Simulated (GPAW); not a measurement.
# Si (P6_3/mmc) in GPAW: a series of runs

The runs below take Si through relaxation of cell and atoms, with PBEsol.

Everything below comes from runs of GPAW 26.7.0. Logs are shortened: lines on timing, memory, paths and dates and some standing lists are left out, and cuts for length are marked. The log counts tension as positive stress, the text compression.

## (1) Starting point

The structure is hexagonal, space group P6_3/mmc (No. 194). The conventional cell has a = 3.831 Å, b = 3.831 Å, c = 6.333 Å, α = 90.00°, β = 90.00°, γ = 120.00°. Si (site symmetry 3m) has 4 Si at 2.35 to 2.37 Å as nearest neighbours.

This isn't the form of Si at room conditions, which is diamond.

## (2) Relaxation of cell and atoms, PBEsol, target pressure 20 GPa, at which the enthalpy is minimised

run.py reads:

```python
from ase import Atoms
from ase.filters import FrechetCellFilter
from ase.io import write
from ase.optimize import BFGS
from ase.units import GPa
from gpaw import GPAW, PW, setup_paths

setup_paths.insert(0, '.')

atoms = Atoms(['Si', 'Si', 'Si', 'Si'],
              cell=[[3.8313174605, 0.0, 0.0],
                    [-1.9156587303, 3.3180182508, 0.0],
                    [0.0, 0.0, 6.3326220002]],
              scaled_positions=[[0.6666666667, 0.3333333333, 0.9369905],
                                [0.3333333333, 0.6666666667, 0.4369905],
                                [0.6666666667, 0.3333333333, 0.5630095],
                                [0.3333333333, 0.6666666667, 0.0630095]],
              pbc=True)

calc = GPAW(mode=PW(600),
            xc='PBEsol',
            kpts={'size': (7, 7, 4), 'gamma': True},
            occupations={'name': 'fermi-dirac', 'width': 0.05},
            nbands=18,
            convergence={'density': 1e-05, 'forces': 0.0001},
            maxiter=150,
            txt='gpaw.txt')
atoms.calc = calc
opt = BFGS(FrechetCellFilter(atoms, scalar_pressure=20 * GPa), trajectory='relax.traj', logfile='-')
done = opt.run(fmax=0.02, steps=60)
calc.write('gs.gpw')
write('result.traj', atoms)
print('Converged:', done)
print('Cell:', atoms.cell.cellpar().round(4))
print('Volume:', round(atoms.get_volume(), 4))
print(atoms.get_scaled_positions().round(5))
```

Potentials or basis: PAW data sets generated in the run's folder for this functional, pw.

Run with:

```
> gpaw-setup -f PBEsol Si
> OMP_NUM_THREADS=1 python run.py
```

gpaw.txt:

```text
__  _  _
 | _ |_)|_||  |
 |__||  | ||/\| - 26.7.0

Input parameters:
  mode=PW(ecut=600.0),
  convergence={'density': 1e-05, 'forces': 0.0001},
  kpts=MonkhorstPack(size=(7, 7, 4), gamma=True),
  maxiter=150,
  nbands=18,
  occupations=Occupations(name='fermi-dirac', width=0.05),
  xc=XC(name='PBEsol')

Diagonalizing LCAO Hamiltonian
Converting LCAO to pw mode

            Si

            Si
        Si

        Si

Atoms  # Å, Bohr magnetons
|   | symbol |         x |        y |        z |    initial magnetic moments |
|---|--------|-----------|----------|----------|-----------------------------|
| 0 |     Si |  1.915659 | 1.106006 | 5.933607 | ( 0.0000,  0.0000,  0.0000) |
| 1 |     Si | -0.000000 | 2.212012 | 2.767296 | ( 0.0000,  0.0000,  0.0000) |
| 2 |     Si |  1.915659 | 1.106006 | 3.565326 | ( 0.0000,  0.0000,  0.0000) |
| 3 |     Si | -0.000000 | 2.212012 | 0.399015 | ( 0.0000,  0.0000,  0.0000) |

Unit cell  # Å
| periodic |         x |        y |        z |  lengths |     angles |
|----------|-----------|----------|----------|----------|------------|
|      yes |  3.831317 | 0.000000 | 0.000000 | 3.831317 |  90.000000 |
|      yes | -1.915659 | 3.318018 | 0.000000 | 3.831317 |  90.000000 |
|      yes |  0.000000 | 0.000000 | 6.332622 | 6.332622 | 120.000000 |

Number of symmetries: 12
Symmetry operations  # r_c * U_cc + t_c -> r_c
|    | kind |            matrix            |
|----|------|------------------------------|
|  0 |  σ   |  1, 1, 0,  0,-1, 0,  0, 0, 1 |
|  1 |  S6  |  1, 1, 0, -1, 0, 0,  0, 0,-1 |
|  2 |  E   |  1, 0, 0,  0, 1, 0,  0, 0, 1 |
|  3 |  C2  |  1, 0, 0, -1,-1, 0,  0, 0,-1 |
|  4 |  C2  |  0, 1, 0,  1, 0, 0,  0, 0,-1 |
|  5 |  C3  |  0, 1, 0, -1,-1, 0,  0, 0, 1 |
|  6 |  S6  |  0,-1, 0,  1, 1, 0,  0, 0,-1 |
|  7 |  σ   |  0,-1, 0, -1, 0, 0,  0, 0, 1 |
|  8 |  σ   | -1, 0, 0,  1, 1, 0,  0, 0, 1 |
|  9 |  i   | -1, 0, 0,  0,-1, 0,  0, 0,-1 |
| 10 |  C3  | -1,-1, 0,  1, 0, 0,  0, 0, 1 |
| 11 |  C2  | -1,-1, 0,  0, 1, 0,  0, 0,-1 |
[... 140 lines left out ...]
Fermi level: 5.627
Eigenvalues  # (at kpt = [0.000, 0.000, 0.000])
| band index |      eig [eV] | occ [0-2] |
|------------|---------------|-----------|
|          0 |        -6.754 |     2.000 |
|          1 |        -4.453 |     2.000 |
|          2 |        -1.794 |     2.000 |
|          3 |         3.944 |     2.000 |
|          4 |         3.944 |     2.000 |
|          5 |         5.118 |     2.000 |
[... 8 lines left out ...]
|         14 |         9.601 |     0.000 |
|         15 |        11.340 |     0.000 |
|        ... |               |           |
|         17 |        12.457 |     0.000 |

Gap: 0.366 eV
Transition (v -> c):
  (s=0, k=0, n=7, [0.00, 0.00, 0.00]) -> (s=0, k=19, n=8, [0.43, 0.00, 0.00])
Direct/indirect transitions are different
Direct gap: 0.952 eV
Transition at: (s=0, k=0, n=7, [0.00, 0.00, 0.00])

Stress tensor  # eV/Ang^3
|        x |         y |         z |
|----------|-----------|-----------|
| 0.000936 |  0.000000 |  0.000000 |
| 0.000000 |  0.000936 | -0.000000 |
| 0.000000 | -0.000000 |  0.001313 |

Forces  # eV/Ang
|        x |        y |        z |
|----------|----------|----------|
|  0.00000 |  0.00000 |  0.01013 |  # Si   0
| -0.00000 | -0.00000 |  0.01013 |  # Si   1
| -0.00000 |  0.00000 | -0.01013 |  # Si   2
|  0.00000 | -0.00000 | -0.01013 |  # Si   3

Interpolating wave functions to new cell

           Si

           Si
        Si

        Si

Atoms  # Å, Bohr magnetons
|   | symbol |         x |        y |        z |    initial magnetic moments |
|---|--------|-----------|----------|----------|-----------------------------|
| 0 |     Si |  1.898420 | 1.096053 | 5.880194 | ( 0.0000,  0.0000,  0.0000) |
| 1 |     Si | -0.000000 | 2.192106 | 2.742462 | ( 0.0000,  0.0000,  0.0000) |
| 2 |     Si |  1.898420 | 1.096053 | 3.533003 | ( 0.0000,  0.0000,  0.0000) |
| 3 |     Si | -0.000000 | 2.192106 | 0.395271 | ( 0.0000,  0.0000,  0.0000) |

Unit cell  # Å
| periodic |         x |         y |         z |  lengths |     angles |
|----------|-----------|-----------|-----------|----------|------------|
|      yes |  3.796839 | -0.000000 | -0.000000 | 3.796839 |  90.000000 |
|      yes | -1.898420 |  3.288159 |  0.000000 | 3.796839 |  90.000000 |
|      yes | -0.000000 |  0.000000 |  6.275465 | 6.275465 | 120.000000 |

Number of symmetries: 12
Symmetry operations  # r_c * U_cc + t_c -> r_c
|    | kind |            matrix            |
|----|------|------------------------------|
|  0 |  σ   |  1, 1, 0,  0,-1, 0,  0, 0, 1 |
|  1 |  S6  |  1, 1, 0, -1, 0, 0,  0, 0,-1 |
|  2 |  E   |  1, 0, 0,  0, 1, 0,  0, 0, 1 |
|  3 |  C2  |  1, 0, 0, -1,-1, 0,  0, 0,-1 |
|  4 |  C2  |  0, 1, 0,  1, 0, 0,  0, 0,-1 |
|  5 |  C3  |  0, 1, 0, -1,-1, 0,  0, 0, 1 |
|  6 |  S6  |  0,-1, 0,  1, 1, 0,  0, 0,-1 |
|  7 |  σ   |  0,-1, 0, -1, 0, 0,  0, 0, 1 |
|  8 |  σ   | -1, 0, 0,  1, 1, 0,  0, 0, 1 |
|  9 |  i   | -1, 0, 0,  0,-1, 0,  0, 0,-1 |
| 10 |  C3  | -1,-1, 0,  1, 0, 0,  0, 0, 1 |
| 11 |  C2  | -1,-1, 0,  0, 1, 0,  0, 0,-1 |
[... 139 lines left out ...]
Fermi level: 5.874
Eigenvalues  # (at kpt = [0.000, 0.000, 0.000])
| band index |      eig [eV] | occ [0-2] |
|------------|---------------|-----------|
|          0 |        -6.681 |     2.000 |
|          1 |        -4.312 |     2.000 |
|          2 |        -1.663 |     2.000 |
|          3 |         4.177 |     2.000 |
|          4 |         4.177 |     2.000 |
|          5 |         5.379 |     2.000 |
[... 8 lines left out ...]
|         14 |         9.900 |     0.000 |
|         15 |        11.590 |     0.000 |
|        ... |               |           |
|         17 |        12.785 |     0.000 |

Gap: 0.309 eV
Transition (v -> c):
  (s=0, k=0, n=7, [0.00, 0.00, 0.00]) -> (s=0, k=19, n=8, [0.43, 0.00, 0.00])
Direct/indirect transitions are different
Direct gap: 1.023 eV
Transition at: (s=0, k=0, n=7, [0.00, 0.00, 0.00])

Stress tensor  # eV/Ang^3
|         x |         y |         z |
|-----------|-----------|-----------|
| -0.015755 | -0.000000 |  0.000000 |
| -0.000000 | -0.015755 |  0.000000 |
|  0.000000 |  0.000000 | -0.015459 |

Forces  # eV/Ang
|        x |        y |        z |
|----------|----------|----------|
| -0.00000 |  0.00000 | -0.00482 |  # Si   0
|  0.00000 |  0.00000 | -0.00482 |  # Si   1
| -0.00000 | -0.00000 |  0.00482 |  # Si   2
|  0.00000 | -0.00000 |  0.00482 |  # Si   3

Interpolating wave functions to new cell

           Si
[... 413 lines left out ...]
No gap
No difference between direct/indirect transitions

Stress tensor  # eV/Ang^3
|         x |         y |         z |
|-----------|-----------|-----------|
| -0.122275 | -0.000000 |  0.000000 |
| -0.000000 | -0.122275 | -0.000000 |
|  0.000000 | -0.000000 | -0.124378 |

Forces  # eV/Ang
|        x |       y |        z |
|----------|---------|----------|
|  0.00000 | 0.00000 | -0.03616 |  # Si   0
| -0.00000 | 0.00000 | -0.03615 |  # Si   1
|  0.00000 | 0.00000 |  0.03615 |  # Si   2
| -0.00000 | 0.00000 |  0.03616 |  # Si   3

Interpolating wave functions to new cell

           Si

        Si Si

        Si

Atoms  # Å, Bohr magnetons
|   | symbol |         x |        y |        z |    initial magnetic moments |
|---|--------|-----------|----------|----------|-----------------------------|
| 0 |     Si |  1.818120 | 1.049692 | 5.630104 | ( 0.0000,  0.0000,  0.0000) |
| 1 |     Si | -0.000000 | 2.099384 | 2.624939 | ( 0.0000,  0.0000,  0.0000) |
| 2 |     Si |  1.818120 | 1.049692 | 3.385391 | ( 0.0000,  0.0000,  0.0000) |
| 3 |     Si | -0.000000 | 2.099384 | 0.380226 | ( 0.0000,  0.0000,  0.0000) |
[... 340 lines left out ...]
convergence criteria:
- Maximum integral of absolute [dens]ity change: 1e-05 electrons / valence electron
- Maximum change in the atomic [forces] across last 2 cycles: 0.0001 eV/Ang OR
Maximum error relative to the maximum force is below inf
- Maximum [total energy] change in last 3 cyles: 0.0005 eV / valence electron
- Maximum integral of absolute [eigenst]ate change: 4e-08 eV^2 / valence electron
maximum number of iterations: 150

SCF iterations
|iter     | |      energy | eigst |  dens |force |
|---------|-|-------------|-------|-------|------|
|iter:   1| |  -22.275394 | -5.01 |       |      |
|iter:   2| |  -22.275393 | -7.46c| -3.29 |      |
|iter:   3| |  -22.275383c| -6.65 | -3.33 |      |
|iter:   4| |  -22.275383c| -8.06c| -4.10 |      |
|iter:   5| |  -22.275383c| -8.32c| -4.56 |      |
|iter:   6| |  -22.275383c| -9.19c| -5.63c|      |
|iter:   7| |  -22.275383c|-10.07c| -6.33c|-5.66c|

Converged in 7 steps
Energy contributions relative to reference atoms: (reference = -31486.786841)

Energy contributions:
  Kinetic:          64.373331
  Coulomb:         -53.708931
  Zero:             -0.077058
  External:          0.000000
  Xc:              -32.861480
  Entropy:          -0.002490
  Spinorbit:         0.000000
  ----------------------------
  Free energy:     -22.276628
  Extrapolated:    -22.275383
[... 672 lines left out ...]
Stress tensor  # eV/Ang^3
|         x |         y |         z |
|-----------|-----------|-----------|
| -0.124525 | -0.000000 | -0.000000 |
| -0.000000 | -0.124525 | -0.000000 |
| -0.000000 | -0.000000 | -0.125820 |

Forces  # eV/Ang
|        x |        y |        z |
|----------|----------|----------|
| -0.00000 |  0.00000 |  0.01737 |  # Si   0
|  0.00000 | -0.00000 |  0.01737 |  # Si   1
| -0.00000 |  0.00000 | -0.01737 |  # Si   2
|  0.00000 | -0.00000 | -0.01737 |  # Si   3

# Writing to gs.gpw (mode='')
```

Run time: 4 min. Hardware: 1 thread of Arm Neoverse N1, shared host; peak memory 0.28 GiB.

Results:

- Free energy: -22.2775 eV
- Relaxed volume: 17.20 Å³/atom
- Relaxed cell: a = 3.632 Å, b = 3.632 Å, c = 6.022 Å, α = 90.00°, β = 90.00°, γ = 120.00°
- Space group after relaxing (to 0.05 Å): P6_3/mmc (No. 194)
- Energy change on relaxing (the enthalpy is what falls): +158.8 meV/atom
- Ionic steps: 9
- Pressure after relaxing: 20.0 GPa
- Largest force after relaxing: 0.017 eV/Å
- Band gap on the k mesh: none (metal or under the smearing width)

Forces on the atoms (eV/Å):
```
Si   0.000  0.000  0.017
Si   0.000  0.000  0.017
Si   0.000  0.000 -0.017
Si   0.000  0.000 -0.017
```

Stress tensor (GPa, compression positive):
```
19.95  0.00  0.00
 0.00 19.95  0.00
 0.00  0.00 20.16
```

The path:
```
step  energy change (eV)  largest force (eV/Å)  pressure (GPa)  volume (Å³)
   1              0.0000                0.0101           -0.17        80.50
   2              0.0155                0.0048            2.51        78.35
   3              0.7906                0.0756           23.01        67.65
   4              0.6182                0.0362           19.70        68.94
   5              0.6325                0.0238           19.99        68.82
   6              0.6359                0.0113           20.05        68.80
   7              0.6381                0.0104           20.09        68.78
   8              0.6374                0.0207           20.07        68.78
   9              0.6351                0.0174           20.02        68.80
```

Final structure:
```xyz
4
Lattice="3.6321 0.0000 0.0000 -1.8161 3.1455 0.0000 0.0000 0.0000 6.0219" Properties=species:S:1:pos:R:3 pbc="T T T"
Si    1.8161    1.0485    5.6381
Si    0.0000    2.0970    2.6271
Si    1.8161    1.0485    3.3948
Si    0.0000    2.0970    0.3838
```

Caveat: the real-space grid changes only in steps as the cell moves.

[end of part 1 of 2]
